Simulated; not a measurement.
All numbers below come from DFT PBE, scalar-relativistic, plane waves, PAW. Settings: cutoff 420 eV, Γ-centred meshes spaced at most about 0.3 Å⁻¹, and about 0.25 Å⁻¹ or finer for metals (2π included), Gaussian smearing. No spin polarisation.

All energies are static (0 K, no zero-point motion).

Two forms of Ti₂Ag were relaxed alike.

A.

Space group P6_3/mmc (No. 194). a = 2.925 Å, b = 2.925 Å, c = 14.151 Å, α = 90.00°, β = 90.00°, γ = 120.00°
| atom | site | symmetry | x | y | z |
| --- | --- | --- | --- | --- | --- |
| Ti | 4f | 3m. | 0.3333 | 0.6667 | 0.5778 |
| Ag | 2c | -6m2 | 0.3333 | 0.6667 | 0.2500 |

B.

Space group I4/mmm (No. 139). a = 2.941 Å, b = 2.941 Å, c = 12.050 Å, α = 90.00°, β = 90.00°, γ = 90.00°
```tsv
atom	site	symmetry	x	y	z
Ti	4e	4mm	0.0000	0.0000	0.3276
Ag	2a	4/mmm	0.0000	0.0000	0.0000
```

**Question.** Which is lower in energy, and by how much?

**Answer.** B is lower, by 124 meV/atom. A has Ti and Ag ordered on hcp sites, space group P6_3/mmc (No. 194), 17.5 Å³/atom and no gap on its mesh; B has Ti and Ag ordered on fcc sites, space group I4/mmm (No. 139), 17.4 Å³/atom and no gap. Counting all near atoms (those within 1.25 times the shortest distance at each site), A and B both have Ti 12, Ag 12. Origin: A, invented; B, reached from a Materials Project cell.

Cells relaxed within their symmetry can be saddle points.
